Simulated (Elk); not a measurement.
# ZnS (Wurtzite-2H) (P6_3mc) in Elk: runs at scaled volumes

Single points of ZnS (Wurtzite-2H) at other volumes, in PBEsol.

Everything below comes from runs of Elk 11.2.3 (patched build). Logs are shortened: lines on timing, memory, paths and dates and some standing lists are left out, and cuts for length are marked.

## (1) The crystal as given

The structure is hexagonal, space group P6_3mc (No. 186). The conventional cell has a = 3.733 Å, b = 3.733 Å, c = 6.107 Å, α = 90.00°, β = 90.00°, γ = 120.00°. Around Zn (site symmetry 3m) lie 4 S at 2.27 to 2.35 Å. Around S (site symmetry 3m) lie 4 Zn at 2.27 to 2.35 Å.

## (2) Equation of state, PBEsol, 18.43 Å³/atom (volume scaled by 0.94)

Contents of elk.in:

```
tasks
  0

xctype
  22

rgkmax
  10.0

gmaxvr
  20.0

lmaxapw
  10

lmaxo
  10

nrmtscf
  1.5

nxlo
  2

lorbcnd
  .true.

nempty
  8

epspot
  1e-06

epsengy
  1e-05

maxscl
  120

stype
  3

swidth
  0.001837466

tforce
  .true.

sppath
  './'

avec
  7.05473059569 0.00000000000 0.00000000000
  -3.52736529794 6.10957591273 0.00000000000
  0.00000000000 0.00000000000 11.54006573956

atoms
  2
  'Zn.in'
  2
  0.6666666667 0.3333333333 0.5000000000   0.000 0.000 0.000
  0.3333333333 0.6666666667 0.0000000000   0.000 0.000 0.000
  'S.in'
  2
  0.6666666667 0.3333333333 0.8850000000   0.000 0.000 0.000
  0.3333333333 0.6666666667 0.3850000000   0.000 0.000 0.000

ngridk
  8 8 5
```

Contents of Zn.in:

```
 'Zn'                                       : spsymb
 'zinc'                                     : spname
  -30.0000                                  : spzn
   119233.3130                              : spmass
  0.365148E-06    2.1300    37.9880    500    : rminsp, rmt, rmaxsp, nrmt
  10                                        : nstsp
   1   0   1   2.00000  T                   : nsp, lsp, ksp, occsp, spcore
   2   0   1   2.00000  T
   2   1   1   2.00000  T
   2   1   2   4.00000  T
   3   0   1   2.00000  T
   3   1   1   2.00000  F
   3   1   2   4.00000  F
   3   2   2   4.00000  F
   3   2   3   6.00000  F
   4   0   1   2.00000  F
   1                                        : apword
    0.1500   0  F                           : apwe0, apwdm, apwve
   0                                        : nlx
   5                                        : nlorb
   0   2                                    : lorbl, lorbord
    0.1500   0  F                           : lorbe0, lorbdm, lorbve
    0.1500   1  F
   1   2                                    : lorbl, lorbord
    0.1500   0  F                           : lorbe0, lorbdm, lorbve
    0.1500   1  F
   2   2                                    : lorbl, lorbord
    0.1500   0  F                           : lorbe0, lorbdm, lorbve
    0.1500   1  F
   1   2                                    : lorbl, lorbord
    0.1500   0  F                           : lorbe0, lorbdm, lorbve
   -3.0221   0  T
   2   2                                    : lorbl, lorbord
    0.1500   0  F                           : lorbe0, lorbdm, lorbve
   -0.3778   0  T
```

Contents of S.in:

```
 'S'                                        : spsymb
 'sulphur'                                  : spname
  -16.0000                                  : spzn
   58450.91931                              : spmass
  0.500000E-06    1.9500    35.5775    400    : rminsp, rmt, rmaxsp, nrmt
   7                                        : nstsp
   1   0   1   2.00000  T                   : nsp, lsp, ksp, occsp, spcore
   2   0   1   2.00000  T
   2   1   1   2.00000  T
   2   1   2   4.00000  T
   3   0   1   2.00000  F
   3   1   1   2.00000  F
   3   1   2   2.00000  F
   1                                        : apword
    0.1500   0  F                           : apwe0, apwdm, apwve
   0                                        : nlx
  4    : nlorb
   0   2                                    : lorbl, lorbord
    0.1500   0  F                           : lorbe0, lorbdm, lorbve
    0.1500   1  F
   1   2                                    : lorbl, lorbord
    0.1500   0  F                           : lorbe0, lorbdm, lorbve
    0.1500   1  F
   0   2                                    : lorbl, lorbord
    0.1500   0  F                           : lorbe0, lorbdm, lorbve
   -0.6346   0  T
   2   2
    0.3000   0  F
    0.3000   1  F
```

Potentials or basis: APW+lo converged.

Command:

```sh
$ OMP_NUM_THREADS=4 elk
```

INFO.OUT:

```text
┌─────────────────────────┐
│ Elk code version 11.2.3 │
└─────────────────────────┘

All units are atomic (Hartree, Bohr, etc.)

┌─────────────────────────────────────────────────┐
│ Ground-state run starting from atomic densities │
└─────────────────────────────────────────────────┘

Lattice vectors :
   7.054730596       0.000000000       0.000000000
  -3.527365298       6.109575913       0.000000000
   0.000000000       0.000000000       11.54006574

Reciprocal lattice vectors :
  0.8906343371      0.5142079743      -0.000000000
   0.000000000       1.028415948       0.000000000
   0.000000000      -0.000000000      0.5444670290

Unit cell volume      :    497.3931293
Brillouin zone volume :   0.4987005224

Muffin-tin inner radius fraction :   0.1000000000E-01

Nuclei treated as point charges

Species : 1 (Zn)
 parameters loaded from : Zn.in
 name : zinc
 nuclear charge    :   -30.00000000
 electronic charge :    30.00000000
 atomic mass :    119233.3130
 muffin-tin radius :    2.130000000
 number of radial points in muffin-tin :    749
 inner part over the whole radius :   0.9893677042E-02
 number on inner part of muffin-tin    :    533
 approximate nuclear radius :   0.7484757725E-04
 number of mesh points to nuclear radius :    269
 atomic positions (lattice), magnetic fields (Cartesian) :
  1 :   0.00000000  0.00000000  0.00000000    0.00000000  0.00000000  0.00000000
  2 :   0.66666667  0.33333333  0.50000000    0.00000000  0.00000000  0.00000000

Species : 2 (S)
 parameters loaded from : S.in
 name : sulphur
 nuclear charge    :   -16.00000000
 electronic charge :    16.00000000
 atomic mass :    58450.91931
 muffin-tin radius :    1.950000000
 number of radial points in muffin-tin :    597
 inner part over the whole radius :   0.9778921486E-02
 number on inner part of muffin-tin    :    420
 approximate nuclear radius :   0.6195814986E-04
 number of mesh points to nuclear radius :    201
 atomic positions (lattice), magnetic fields (Cartesian) :
  1 :   0.00000000  0.00000000  0.38500000    0.00000000  0.00000000  0.00000000
  2 :   0.66666667  0.33333333  0.88500000    0.00000000  0.00000000  0.00000000

Total number of atoms per unit cell :    4
Total muffin-tin volume :    143.0762725
 ratio of muffin-tin to unit cell volume :   0.2876522895

Spin treatment :
 spin-unpolarised

Number of Bravais lattice symmetries :   24
Number of crystal symmetries         :   12
Crystal has no inversion symmetry
Complex Hermitian eigensolver will be used

k-point grid :      8     8     5
k-point offset :    0.000000000       0.000000000       0.000000000
k-point set is reduced with full crystal symmetry group
Total number of k-points :       50

Muffin-tin radius times maximum |G+k| :    10.00000000
 using average radius
Maximum |G+k| for APW functions       :    4.901960784
Maximum (1/2)|G+k|²                   :    12.01460977
Maximum |G| for potential and density :    20.00000000
Constant for pseudocharge density :   11
 order of it for each species :   18  18
 order of it for pair densities of each species (exact exchange by exxq0 0: 22) :   18  17
Radial integration step length :    1

G-vector grid sizes :     45    45    75
Number of G-vectors :    67141

Maximum angular momentum used for
 APW functions            :   10
 outer part of muffin-tin :   10
 inner part of muffin-tin :    2

Total nuclear charge    :   -92.00000000
Total core charge       :    44.00000000
Total valence charge    :    48.00000000
Total excess charge     :    0.000000000
Total electronic charge :    92.00000000

Effective Wigner radius, rₛ :    1.088782458

Number of empty states         :     32
Total number of valence states :     57
Total number of core states    :     44

Conduction state local-orbitals added automatically
Third-order local-orbitals added for an l without core states : F
Total number of local-orbitals :    602

Exchange-correlation functional :     22     0     0
 PBEsol, Phys. Rev. Lett. 100, 136406 (2008)
 gradient requirement :    1
 generalised gradient approximation (GGA)

Smearing type :    3
[... 16 lines left out ...]

Energies :
 Fermi                       :     0.93234252975556E-01
 sum of occupied eigenvalues :     -2508.5255159292
 electron kinetic            :      4451.1428133633
 core electron kinetic       :      4001.5716706746
 Coulomb                     :     -8648.3184734572
 Coulomb potential           :     -6710.9440177951
 nuclear-nuclear             :     -607.08643771438
 electron-nuclear            :     -9383.9379833175
 Madelung                    :     -5292.8464645596
 xc potential                :     -248.72431149732
 exchange                    :     -185.52266218797
 correlation                 :     -4.7711557282319
 electron entropic           :    -0.39189133522941E-11
 total energy                :     -4387.4694780101

Density of states at Fermi energy :   0.5491404683E-07
 (states/Hartree/unit cell)

Estimated indirect band gap :   0.9780676001E-01
 from k-point 1 to k-point 1
Estimated direct band gap   :   0.9780676001E-01
 at k-point 1

Charges :
 core                        :    44.00000000
 valence                     :    48.00000000
 interstitial                :    7.406323311
 muffin-tins (core leakage)
  species : 1 (Zn)
   atom 1                    :    28.30243751     (  0.4278585173E-03)
   atom 2                    :    28.30243751     (  0.4278585173E-03)
  species : 2 (S)
   atom 1                    :    13.99440083     (  0.3744653048E-03)
   atom 2                    :    13.99440083     (  0.3744653048E-03)
 total in muffin-tins        :    84.59367669
 total calculated charge     :    91.99840035
 total charge                :    92.00000000
 error                       :   0.1599651159E-02

┌─────────────────┐
│ Loop number : 2 │
└─────────────────┘

Energies :
 Fermi                       :     0.94076558796517E-01
 sum of occupied eigenvalues :     -2508.5225637079
 electron kinetic            :      4451.1342863290
 core electron kinetic       :      4001.4596926765
 Coulomb                     :     -8648.4943139705
 Coulomb potential           :     -6710.8281354817
 nuclear-nuclear             :     -607.08643771438
 electron-nuclear            :     -9384.4035719434
 Madelung                    :     -5293.0802462296
 xc potential                :     -248.82871455518
 exchange                    :     -185.53638189175
 correlation                 :     -4.7714088698571
 electron entropic           :    -0.39192163526673E-11
 total energy                :     -4387.6678184031

Density of states at Fermi energy :   0.5491049626E-07
 (states/Hartree/unit cell)

Estimated indirect band gap :   0.9790617323E-01
 from k-point 1 to k-point 1
Estimated direct band gap   :   0.9790617323E-01
 at k-point 1

Charges :
 core                        :    44.00000000
 valence                     :    48.00000000
 interstitial                :    7.405851595
 muffin-tins (core leakage)
  species : 1 (Zn)
   atom 1                    :    28.30708827     (  0.4272236786E-03)
   atom 2                    :    28.30708827     (  0.4272236786E-03)
  species : 2 (S)
   atom 1                    :    13.98998594     (  0.3746476123E-03)
   atom 2                    :    13.98998594     (  0.3746476123E-03)
 total in muffin-tins        :    84.59414840
 total calculated charge     :    91.99840125
 total charge                :    92.00000000
 error                       :   0.1598746733E-02

RMS change in Kohn-Sham potential (target) :   0.2478590279     (  0.1000000000E-05)
Absolute change in total energy (target)   :   0.1983403929     (  0.1000000000E-04)

[... 14 loops left out; their totals and residuals stand in TOTENERGY.OUT and RMSDVS.OUT ...]

┌──────────────────┐
│ Loop number : 17 │
└──────────────────┘

Energies :
 Fermi                       :     0.20465886457455
 sum of occupied eigenvalues :     -2501.3275838414
 electron kinetic            :      4455.5527904662
 core electron kinetic       :      4001.3546371950
 Coulomb                     :     -8651.6588419498
 Coulomb potential           :     -6707.2749110408
 nuclear-nuclear             :     -607.08643771438
 electron-nuclear            :     -9394.1251396614
 Madelung                    :     -5298.0213864295
 xc potential                :     -249.60546326683
 exchange                    :     -185.79754750203
 correlation                 :     -4.7792525471773
 electron entropic           :    -0.39129296568702E-11
 total energy                :     -4386.6828515328

Density of states at Fermi energy :   0.5491910805E-07
 (states/Hartree/unit cell)

Estimated indirect band gap :   0.8815723909E-01
 from k-point 1 to k-point 1
Estimated direct band gap   :   0.8815723909E-01
 at k-point 1

Charges :
 core                        :    44.00000000
 valence                     :    48.00000000
 interstitial                :    7.483771001
 muffin-tins (core leakage)
  species : 1 (Zn)
   atom 1                    :    28.46815415     (  0.4087032176E-03)
   atom 2                    :    28.46815415     (  0.4087032176E-03)
  species : 2 (S)
   atom 1                    :    13.78996035     (  0.3749789285E-03)
   atom 2                    :    13.78996035     (  0.3749789285E-03)
 total in muffin-tins        :    84.51622900
 total calculated charge     :    91.99843703
 total charge                :    92.00000000
 error                       :   0.1562974534E-02

RMS change in Kohn-Sham potential (target) :   0.6078565216E-08 (  0.1000000000E-05)
Absolute change in total energy (target)   :   0.4169311978E-05 (  0.1000000000E-04)

Convergence targets achieved

┌──────────────────┐
│ Loop number : 18 │
└──────────────────┘

Energies :
 Fermi                       :     0.20465886396752
 sum of occupied eigenvalues :     -2501.3275839541
 electron kinetic            :      4455.5527905292
 core electron kinetic       :      4001.3546372455
 Coulomb                     :     -8651.6588418377
 Coulomb potential           :     -6707.2749109817
 nuclear-nuclear             :     -607.08643771438
 electron-nuclear            :     -9394.1251394695
 Madelung                    :     -5298.0213863468
 xc potential                :     -249.60546350157
 exchange                    :     -185.79754749639
 correlation                 :     -4.7792525470822
 electron entropic           :    -0.39129298021113E-11
 total energy                :     -4386.6828513519

Density of states at Fermi energy :   0.5491910528E-07
 (states/Hartree/unit cell)

Estimated indirect band gap :   0.8815723862E-01
 from k-point 1 to k-point 1
Estimated direct band gap   :   0.8815723862E-01
 at k-point 1

Charges :
 core                        :    44.00000000
 valence                     :    48.00000000
 interstitial                :    7.483770998
 muffin-tins (core leakage)
  species : 1 (Zn)
   atom 1                    :    28.46815415     (  0.4087032183E-03)
   atom 2                    :    28.46815415     (  0.4087032183E-03)
  species : 2 (S)
   atom 1                    :    13.78996035     (  0.3749789292E-03)
   atom 2                    :    13.78996035     (  0.3749789292E-03)
 total in muffin-tins        :    84.51622900
 total calculated charge     :    91.99843703
 total charge                :    92.00000000
 error                       :   0.1562974537E-02

┌──────────────────────────────┐
│ Self-consistent loop stopped │
└──────────────────────────────┘

Warning : core states of species 1 leak from the muffin-tin :   0.4087032183E-03

Warning : core states of species 2 leak from the muffin-tin :   0.3749789292E-03

Wrote STATE.OUT

Warning : forces can be off the total's slope at a low rgkmax or by a GGA

Forces :
 species :    1 (Zn)
  atom :    1
   Hellmann-Feynman          :    -0.00000000    0.00000000   -0.02978238
   IBS                       :     0.00000000   -0.00000000    0.03728451
   total force               :    -0.00000000    0.00000000    0.00750213
   total magnitude           :     0.00750213
  atom :    2
   Hellmann-Feynman          :     0.00000000   -0.00000000   -0.02978238
   IBS                       :    -0.00000000    0.00000000    0.03728451
   total force               :     0.00000000   -0.00000000    0.00750213
   total magnitude           :     0.00750213
 species :    2 (S)
  atom :    1
   Hellmann-Feynman          :     0.00000000    0.00000000   -0.03132769
   IBS                       :     0.00000000   -0.00000000    0.02382556
   total force               :     0.00000000   -0.00000000   -0.00750213
   total magnitude           :     0.00750213
  atom :    2
   Hellmann-Feynman          :    -0.00000000   -0.00000000   -0.03132769
   IBS                       :     0.00000000    0.00000000    0.02382556
   total force               :    -0.00000000    0.00000000   -0.00750213
   total magnitude           :     0.00750213
```

It took 15 min on 4 threads of Arm Neoverse V2, shared host; peak memory 0.86 GiB.

Results:

* Free energy: -119367.7214 eV
* Largest force: 0.386 eV/Å
* Band gap on the k mesh: 2.40 eV, direct

Caveat: forces at this basis size can be off by some per cent; some core charge leaks from the spheres.

## (3) Equation of state, PBEsol, 18.82 Å³/atom (volume scaled by 0.96)

Changes to elk.in since step 2:

```diff
@@ -52,5 +52,5 @@
 avec
-  7.05473059569 0.00000000000 0.00000000000
-  -3.52736529794 6.10957591273 0.00000000000
-  0.00000000000 0.00000000000 11.54006573956
+  7.10441343399 0.00000000000 0.00000000000
+  -3.55220671709 6.15260251277 0.00000000000
+  0.00000000000 0.00000000000 11.62133648595
```

Zn.in is that of step 2.

S.in is that of step 2.

Potentials or basis: APW+lo converged.

Command:

```sh
$ OMP_NUM_THREADS=4 elk
```

It took 15 min on 4 threads of Arm Neoverse V2, shared host; peak memory 0.89 GiB.

The run converged. Its results:

```
Free energy            : -119367.7500 eV
Largest force          : 0.357 eV/Å
Band gap on the k mesh : 2.30 eV, direct
```

Caveat: forces at this basis size can be off by some per cent; some core charge leaks from the spheres.

(Part 1 of 2 ends here.)
